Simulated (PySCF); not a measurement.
AlP under changes of volume

One of the cells (20.246 Å³/atom); the others are scaled copies at fixed shape and fractional positions:

```
P Al
1.0
     0.00000    2.72550    2.72550
     2.72550    0.00000    2.72550
     2.72550    2.72550    0.00000
P Al
1 1
Direct
  0.75000 0.75000 0.75000
  0.00000 0.00000 0.00000
```

* Program: PySCF 2.14.0
* Functional: PBE
* Potentials or basis: DZVP-MOLOPT-SR/GTH-PBE (potentials made for PBE)
* k mesh: 8 × 8 × 8
* Occupations: fermi-dirac, width 0.05 eV
* Spin: no spin polarisation

```tsv
volume (Å³/atom)	energy over the lowest point (meV/atom)	gap on the mesh (eV)
19.031	49.70	1.47
19.436	29.27	1.52
19.841	14.61	1.57
20.246	5.16	1.61
20.651	0.44	1.65
21.056	0.00	1.68
21.461	?	?
```

Question: What does the run at 21.461 Å³/atom give?

Answer: Energy over the lowest point 3.44 meV/atom; gap on the mesh 1.72 eV.

Worked out: A Birch-Murnaghan fit of order 3 (a polynomial in V^(-2/3)) to the other rows has its minimum at 20.90 Å³/atom with B0 = V·E''(V) = 82 GPa and B' = 4.1. It gives 3.44 meV/atom at 21.461 Å³/atom, against the run's 3.44. A straight line through the other rows of the gap, of slope 2.09 eV per unit of ln V, extrapolates to 1.73 eV, against the run's 1.72.

Energies are extrapolated to zero smearing.

Caveats: the basis of atomic orbitals isn't converged, which shifts pressures, moduli and gaps.

A mesh can miss the band edges.

Run times: 7 timed runs behind this (inputs of 2 atoms) took 2.2 to 4 min of wall time each (median 2.6 min), on 2 threads of Intel Xeon at 2.5 GHz (Skylake/Cascade Lake). The hosts were shared, so the times are rough.
